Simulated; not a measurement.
**InPt3 (Pm-3m): electronic heat capacity and spin susceptibility from the density of states**

All numbers below come from DFT PBE, scalar-relativistic, plane waves, PAW.

Settings: cutoff 420 eV, Γ-centred mesh 10×10×10 on the computed 4-atom cell, Gaussian smearing of 0.10 eV; no spin polarisation.

Relaxed cell: Pm-3m, a = 4.049 Å, b = 4.049 Å, c = 4.049 Å, α = 90.00°, β = 90.00°, γ = 90.00°, 4 atoms in the primitive cell. Whether it is the stable form of this composition wasn't checked.

The density of states at the Fermi level is 3.639 states/eV in the cell of 4 atoms (1 formula unit; both spins, tetrahedra on a 15×15×15 mesh).

**Question.** What Sommerfeld coefficient and Pauli susceptibility does this give?

**Answer.** Per formula unit N(E_F) = 3.639 states/eV. γ = (π²/3) k_B² N(E_F) N_A = 2.357 mJ/(mol K²) per state/eV, so γ = 8.6 mJ/(mol K²), a mole of formula units. χ_P = μ_B² N(E_F) N_A = 3.23×10⁻⁵ emu/mol per state/eV gives 11.8×10⁻⁵ emu/mol. This is the bare band result: a measured γ of the same phase is as a rule larger by a factor 1 + λ from phonons and spin fluctuations, the spin part of χ is larger by the Stoner factor, and a measured χ also holds orbital and core terms. N(E_F) at one energy is sensitive to the mesh where the density of states has sharp peaks.

Spin-orbit coupling is left out, which matters for the bands of heavy elements.

Cost: 1 run of about 0.5 core-minutes, on Intel Xeon 6975P-C (Granite Rapids) (shared hosts).